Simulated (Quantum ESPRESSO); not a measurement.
# InP (P6_3mc) in Quantum ESPRESSO: equation of state

How stiff is InP in PBE, and what volume does it want? The cell is scaled to several volumes.

All numbers are computed with Quantum ESPRESSO 7.5; they aren't measurements. Logs are shortened: lines on timing, memory, paths and dates and some standing lists are left out, and cuts for length are marked.

**1. Starting point**

It takes space group P6_3mc (No. 186, hexagonal). Conventional cell: a = 4.168 Å, b = 4.168 Å, c = 6.840 Å, α = 90.00°, β = 90.00°, γ = 120.00°. In (site symmetry 3m) is surrounded by 4 P at 2.55 to 2.56 Å. P (site symmetry 3m) is surrounded by 4 In at 2.55 to 2.56 Å.

Measurements of this composition are mostly on another form, of space group No. 216.

**2. Single point, PBE, 24.18 Å³/atom**

Contents of pw.in:

```
&CONTROL
  calculation = 'scf'
  prefix = 'pwscf'
  outdir = './tmp'
  pseudo_dir = './pseudo'
  tprnfor = .true.
  tstress = .true.
  disk_io = 'nowf'
/
&SYSTEM
  ibrav = 0
  nat = 4
  ntyp = 2
  ecutwfc = 55
  ecutrho = 440
  nbnd = 26
  occupations = 'smearing'
  smearing = 'fd'
  degauss = 0.00367493
/
&ELECTRONS
  conv_thr = 8d-10
  electron_maxstep = 120
  mixing_beta = 0.5
/
ATOMIC_SPECIES
In   114.8180 In.pbe-dn-rrkjus_psl.0.2.2.UPF
P     30.9738 P.pbe-n-rrkjus_psl.1.0.0.UPF
CELL_PARAMETERS angstrom
   4.0830232956    0.0000000000    0.0000000000
  -2.0415116477    3.5360018982    0.0000000000
   0.0000000000    0.0000000000    6.7003592563
ATOMIC_POSITIONS crystal
In     0.3333333333    0.6666666667    0.0001962500
In     0.6666666667    0.3333333333    0.5001962500
P      0.3333333333    0.6666666667    0.3748047500
P      0.6666666667    0.3333333333    0.8748047500
K_POINTS automatic
7 7 4 0 0 0
```

Potentials or basis: SSSP 1.3 efficiency PBE.

Command:

```
$ OMP_NUM_THREADS=1 pw.x -in pw.in > pw.out
```

pw.out:

```text
This program is part of the open-source Quantum ESPRESSO suite
     for quantum simulation of materials; please cite
         "P. Giannozzi et al., J. Phys.:Condens. Matter 21 395502 (2009);
         "P. Giannozzi et al., J. Phys.:Condens. Matter 29 465901 (2017);
         "P. Giannozzi et al., J. Chem. Phys. 152 154105 (2020);
     in publications or presentations arising from this work. More details at

     file In.pbe-dn-rrkjus_psl.0.2.2.UPF: wavefunction(s)  5S renormalized
     Message from routine setup:
     using ibrav=0 with symmetry is DISCOURAGED, use correct ibrav instead

     G-vector sticks info
     --------------------
     sticks:   dense  smooth     PW     G-vecs:    dense   smooth      PW
     Sum        1801     913    253               101845    35975    5613

     Using Slab Decomposition

     bravais-lattice index     =            0
     lattice parameter (alat)  =       7.7158  a.u.
     unit-cell volume          =     652.8134 (a.u.)^3
     number of atoms/cell      =            4
     number of atomic types    =            2
     number of electrons       =        36.00
     number of Kohn-Sham states=           26
     kinetic-energy cutoff     =      55.0000  Ry
     charge density cutoff     =     440.0000  Ry
     scf convergence threshold =      8.0E-10
     mixing beta               =       0.5000
     number of iterations used =            8  plain     mixing
     Exchange-correlation= PBE
                           (   1   4   3   4   0   0   0)

     celldm(1)=   7.715796  celldm(2)=   0.000000  celldm(3)=   0.000000
     celldm(4)=   0.000000  celldm(5)=   0.000000  celldm(6)=   0.000000

     crystal axes: (cart. coord. in units of alat)
               a(1) = (   1.000000   0.000000   0.000000 )
               a(2) = (  -0.500000   0.866025   0.000000 )
               a(3) = (   0.000000   0.000000   1.641029 )

     reciprocal axes: (cart. coord. in units 2 pi/alat)
               b(1) = (  1.000000  0.577350 -0.000000 )
               b(2) = (  0.000000  1.154701  0.000000 )
               b(3) = (  0.000000 -0.000000  0.609374 )

     PseudoPot. # 1 for In read from file:
     In.pbe-dn-rrkjus_psl.0.2.2.UPF
     Pseudo is Ultrasoft + core correction, Zval = 13.0
     Generated using "atomic" code by A. Dal Corso  v.5.0.99 svn rev. 10869
     Using radial grid of 1241 points,  6 beta functions with:
                l(1) =   0
                l(2) =   0
                l(3) =   1
                l(4) =   1
                l(5) =   2
                l(6) =   2
     Q(r) pseudized with 0 coefficients

     PseudoPot. # 2 for P  read from file:
     P.pbe-n-rrkjus_psl.1.0.0.UPF
     Pseudo is Ultrasoft + core correction, Zval =  5.0
     Generated using "atomic" code by A. Dal Corso  v.5.1
     Using radial grid of 1147 points,  6 beta functions with:
                l(1) =   0
                l(2) =   0
                l(3) =   1
                l(4) =   1
                l(5) =   2
                l(6) =   2
     Q(r) pseudized with 0 coefficients

     atomic species   valence    mass     pseudopotential
     In               13.00   114.81800     In( 1.00)
     P                 5.00    30.97380     P ( 1.00)

     12 Sym. Ops. (no inversion) found ( 6 have fractional translation)

   Cartesian axes

     site n.     atom                  positions (alat units)
         1        In     tau(   1) = (  -0.0000000   0.5773503   0.0003221  )
         2        In     tau(   2) = (   0.5000000   0.2886751   0.8208365  )
         3        P      tau(   3) = (  -0.0000000   0.5773503   0.6150654  )
         4        P      tau(   4) = (   0.5000000   0.2886751   1.4355799  )

     number of k points=    24  Fermi-Dirac smearing, width (Ry)=  0.0037
                       cart. coord. in units 2pi/alat
        k(    1) = (   0.0000000   0.0000000   0.0000000), wk =   0.0102041
        k(    2) = (   0.0000000   0.0000000   0.1523434), wk =   0.0204082
        k(    3) = (   0.0000000   0.0000000  -0.3046869), wk =   0.0102041
        k(    4) = (   0.0000000   0.1649572   0.0000000), wk =   0.0612245
        k(    5) = (   0.0000000   0.1649572   0.1523434), wk =   0.1224490
        k(    6) = (   0.0000000   0.1649572  -0.3046869), wk =   0.0612245
[... 16 lines left out ...]
        k(   23) = (   0.2857143   0.4948717   0.1523434), wk =   0.1224490
        k(   24) = (   0.2857143   0.4948717  -0.3046869), wk =   0.0612245

     Dense  grid:   101845 G-vectors     FFT dimensions: (  54,  54,  90)

     Smooth grid:    35975 G-vectors     FFT dimensions: (  40,  40,  60)

     Initial potential from superposition of free atoms

     starting charge      35.9922, renormalised to      36.0000
     Starting wfcs are   26 randomized atomic wfcs

     Self-consistent Calculation

     iteration #  1     ecut=    55.00 Ry     beta= 0.50
     Davidson diagonalization with overlap
     ethr =  1.00E-02,  avg # of iterations =  5.1

     Threshold (ethr) on eigenvalues was too large:
     Diagonalizing with lowered threshold

     Davidson diagonalization with overlap
     ethr =  5.84E-04,  avg # of iterations =  2.8

     total energy              =    -317.77583192 Ry
     estimated scf accuracy    <       0.21918797 Ry

     iteration #  2     ecut=    55.00 Ry     beta= 0.50
     Davidson diagonalization with overlap
     ethr =  6.09E-04,  avg # of iterations =  2.2

     total energy              =    -317.82572672 Ry
     estimated scf accuracy    <       0.01265327 Ry

     iteration #  3     ecut=    55.00 Ry     beta= 0.50
     Davidson diagonalization with overlap
     ethr =  3.51E-05,  avg # of iterations =  6.0

     total energy              =    -317.82857625 Ry
     estimated scf accuracy    <       0.00293215 Ry

     iteration #  4     ecut=    55.00 Ry     beta= 0.50
     Davidson diagonalization with overlap
     ethr =  8.14E-06,  avg # of iterations =  3.5

     total energy              =    -317.82886470 Ry
     estimated scf accuracy    <       0.00017273 Ry

     iteration #  5     ecut=    55.00 Ry     beta= 0.50
     Davidson diagonalization with overlap
     c_bands:  1 eigenvalues not converged
     ethr =  4.80E-07,  avg # of iterations =  5.2

     total energy              =    -317.82896437 Ry
     estimated scf accuracy    <       0.00001129 Ry

     iteration #  6     ecut=    55.00 Ry     beta= 0.50
     Davidson diagonalization with overlap
     ethr =  3.14E-08,  avg # of iterations =  3.5

     total energy              =    -317.82896639 Ry
     estimated scf accuracy    <       0.00000285 Ry

     iteration #  7     ecut=    55.00 Ry     beta= 0.50
     Davidson diagonalization with overlap
     ethr =  7.93E-09,  avg # of iterations =  3.0

     total energy              =    -317.82896749 Ry
     estimated scf accuracy    <       0.00000015 Ry

     iteration #  8     ecut=    55.00 Ry     beta= 0.50
     Davidson diagonalization with overlap
     ethr =  4.30E-10,  avg # of iterations =  4.2

     total energy              =    -317.82896752 Ry
     estimated scf accuracy    <       0.00000006 Ry

     iteration #  9     ecut=    55.00 Ry     beta= 0.50
     Davidson diagonalization with overlap
     ethr =  1.57E-10,  avg # of iterations =  4.0

     total energy              =    -317.82896752 Ry
     estimated scf accuracy    <       0.00000009 Ry

     iteration # 10     ecut=    55.00 Ry     beta= 0.50
     Davidson diagonalization with overlap
     ethr =  1.57E-10,  avg # of iterations =  2.0

     End of self-consistent calculation

          k = 0.0000 0.0000 0.0000 (  4523 PWs)   bands (ev):

    -7.0537  -6.9131  -6.9055  -6.9055  -6.8798  -6.8798  -6.7604  -6.7604
    -6.7211  -6.7211  -4.4166  -2.5506   1.4314   6.3399   6.3399   7.3258
     7.4388   7.4388   8.4470   8.7621  11.3803  11.3803  11.6877  12.9426
    12.9426  15.3339

          k = 0.0000 0.0000 0.1523 (  4476 PWs)   bands (ev):

    -7.0340  -6.9348  -6.9027  -6.9027  -6.8845  -6.8845  -6.7537  -6.7537
    -6.7260  -6.7260  -4.2281  -2.9739   2.1823   5.8086   6.4753   6.4753
     7.2449   7.2449   8.9275   9.4682  11.5403  11.5403  11.5953  12.5986
    12.5986  14.4645

          k = 0.0000 0.0000-0.3047 (  4458 PWs)   bands (ev):

    -6.9854  -6.9854  -6.8945  -6.8945  -6.8945  -6.8945  -6.7390  -6.7390
    -6.7390  -6.7390  -3.6972  -3.6972   3.8487   3.8487   6.8320   6.8320
     6.8320   6.8320   9.3710   9.3710  11.9912  11.9912  11.9912  11.9912
    12.7981  12.7981

          k = 0.0000 0.1650 0.0000 (  4492 PWs)   bands (ev):

    -7.0655  -6.9372  -6.9018  -6.8944  -6.8663  -6.8654  -6.7655  -6.7592
    -6.7293  -6.7180  -4.1953  -2.3918   1.5506   5.1012   5.9709   5.9905
     7.0829   7.2126   9.4860   9.6829  11.1703  11.7659  12.0027  12.9023
    13.5897  14.0129

          k = 0.0000 0.1650 0.1523 (  4493 PWs)   bands (ev):

    -7.0481  -6.9594  -6.8943  -6.8907  -6.8710  -6.8702  -6.7594  -6.7527
    -6.7341  -6.7235  -4.0131  -2.7986   2.2458   5.1795   5.3423   6.1367
     6.6729   6.9886   9.7323  10.0833  11.2339  11.8486  11.9941  12.4293
    13.2251  14.2759

          k = 0.0000 0.1650-0.3047 (  4460 PWs)   bands (ev):

    -7.0052  -7.0052  -6.8821  -6.8821  -6.8810  -6.8810  -6.7461  -6.7461
    -6.7376  -6.7376  -3.4987  -3.4987   3.7256   3.7256   5.8714   5.8714
     6.5261   6.5261  10.1718  10.1718  11.5133  11.5133  12.5535  12.5535
    12.9622  12.9622

          k = 0.0000 0.3299 0.0000 (  4498 PWs)   bands (ev):

    -7.0926  -7.0012  -6.8820  -6.8748  -6.8346  -6.8338  -6.7764  -6.7490
    -6.7461  -6.7105  -3.5841  -2.0087   1.6843   3.6848   4.1575   5.3870
     6.3555   6.7420   9.5511  10.1114  11.5432  12.1418  12.2186  13.7462
    14.3626  14.5372

          k = 0.0000 0.3299 0.1523 (  4493 PWs)   bands (ev):

    -7.0795  -7.0151  -6.8761  -6.8684  -6.8427  -6.8399  -6.7692  -6.7482
    -6.7442  -6.7169  -3.4209  -2.3490   2.0697   3.6104   4.1957   5.5456
     6.3131   6.4868   9.3147  10.1221  11.2327  12.3012  12.6449  13.4681
    14.3227  14.6115

          k = 0.0000 0.3299-0.3047 (  4494 PWs)   bands (ev):

    -7.0476  -7.0476  -6.8606  -6.8606  -6.8535  -6.8535  -6.7563  -6.7563
    -6.7313  -6.7313  -2.9612  -2.9612   2.8232   2.8232   5.3118   5.3118
     5.9715   5.9715   9.7742   9.7742  11.4698  11.4698  13.6123  13.6123
    13.7734  13.7734

          k = 0.0000 0.4949 0.0000 (  4502 PWs)   bands (ev):

    -7.1136  -7.0498  -6.8685  -6.8656  -6.8122  -6.8073  -6.7855  -6.7569
    -6.7328  -6.7028  -2.8055  -1.8045   1.4579   2.6436   3.6463   5.0001
     5.5027   6.4107   9.2885  10.1257  11.1564  12.2179  12.8615  13.7965
    14.8496  16.3046
[... 52 lines left out ...]
    -7.0667  -7.0667  -6.8539  -6.8539  -6.8403  -6.8403  -6.7579  -6.7579
    -6.7285  -6.7285  -2.5249  -2.5249   2.1381   2.1381   5.0120   5.0120
     5.5998   5.5998  10.0676  10.0676  11.4886  11.4886  13.1572  13.1572
    14.0700  14.0700

          k = 0.1429 0.5774 0.0000 (  4499 PWs)   bands (ev):

    -7.1068  -7.0599  -6.8729  -6.8551  -6.8151  -6.8069  -6.7791  -6.7544
    -6.7366  -6.7079  -2.4892  -1.8261   1.5611   2.3687   3.7287   4.4504
     5.2363   5.7152  10.3189  10.5124  10.9515  12.5250  13.1791  13.9904
    14.6895  15.9711

          k = 0.1429 0.5774 0.1523 (  4498 PWs)   bands (ev):

    -7.0986  -7.0657  -6.8622  -6.8536  -6.8259  -6.8173  -6.7707  -6.7498
    -6.7340  -6.7150  -2.3944  -1.9182   1.4430   2.0146   4.1304   4.8462
     5.3595   5.7255   9.8552  10.4066  11.5036  11.6994  12.1640  14.4264
    14.9346  15.6410

          k = 0.1429 0.5774-0.3047 (  4514 PWs)   bands (ev):

    -7.0809  -7.0809  -6.8464  -6.8464  -6.8365  -6.8365  -6.7553  -6.7553
    -6.7264  -6.7264  -2.1565  -2.1565   1.5424   1.5424   4.7411   4.7411
     5.7574   5.7574   9.7453   9.7453  11.2839  11.2839  13.1389  13.1389
    15.3166  15.3166

          k = 0.2857 0.4949 0.0000 (  4491 PWs)   bands (ev):

    -7.0925  -7.0663  -6.8796  -6.8380  -6.8201  -6.8178  -6.7614  -6.7600
    -6.7429  -6.7172  -2.3693  -1.8089   1.7368   2.3862   3.4743   4.2876
     5.1257   5.1506  10.0622  11.6065  11.8608  13.0873  13.3643  13.8828
    14.4272  14.9732

          k = 0.2857 0.4949 0.1523 (  4517 PWs)   bands (ev):

    -7.0870  -7.0683  -6.8676  -6.8412  -6.8265  -6.8244  -6.7594  -6.7541
    -6.7391  -6.7263  -2.2841  -1.8809   1.5954   2.0522   3.6536   4.7736
     4.9052   5.6314  10.5920  10.6338  11.3511  12.7217  12.8442  13.7925
    14.5997  14.8277

          k = 0.2857 0.4949-0.3047 (  4510 PWs)   bands (ev):

    -7.0759  -7.0759  -6.8444  -6.8444  -6.8367  -6.8367  -6.7531  -6.7531
    -6.7360  -6.7360  -2.0769  -2.0769   1.6337   1.6337   4.1501   4.1501
     5.8280   5.8280  10.0606  10.0606  12.1510  12.1510  12.9561  12.9561
    14.3064  14.3064

     the Fermi energy is     7.9632 ev

!    total energy              =    -317.82896754 Ry
     estimated scf accuracy    <          1.5E-10 Ry
     smearing contrib. (-TS)   =      -0.00000005 Ry
     internal energy E=F+TS    =    -317.82896749 Ry

     The total energy is F=E-TS. E is the sum of the following terms:
     one-electron contribution =    -117.35511461 Ry
     hartree contribution      =      85.37369078 Ry
     xc contribution           =    -104.19235111 Ry
     ewald contribution        =    -181.65519256 Ry

     convergence has been achieved in  10 iterations

     Forces acting on atoms (cartesian axes, Ry/au):

     atom    1 type  1   force =     0.00000000   -0.00000000    0.00069231
     atom    2 type  1   force =    -0.00000000   -0.00000000    0.00069231
     atom    3 type  2   force =    -0.00000000    0.00000000   -0.00069231
     atom    4 type  2   force =     0.00000000    0.00000000   -0.00069231

     Total force =     0.001385     Total SCF correction =     0.000003

     Computing stress (Cartesian axis) and pressure

          total   stress  (Ry/bohr**3)                   (kbar)     P=       66.06
   0.00044850  -0.00000000   0.00000000           65.98       -0.00        0.00
  -0.00000000   0.00044850   0.00000000           -0.00       65.98        0.00
   0.00000000   0.00000000   0.00045016            0.00        0.00       66.22

=------------------------------------------------------------------------------=
   JOB DONE.
=------------------------------------------------------------------------------=
```

Run time: 64 s. Hardware: 1 thread of Arm Neoverse V2, shared host; peak memory 0.43 GiB.

What came out:

```
Free energy            : -4324.2834 eV
Pressure               : 6.6 GPa
Largest force          : 0.018 eV/Å
Band gap on the k mesh : 1.01 eV, direct
```

Caveat: spin-orbit coupling is left out, which moves the levels of the heavy elements; an odd mesh through Γ misses points on the zone boundary, where band edges often lie.

(Part 1 of 2 ends here.)
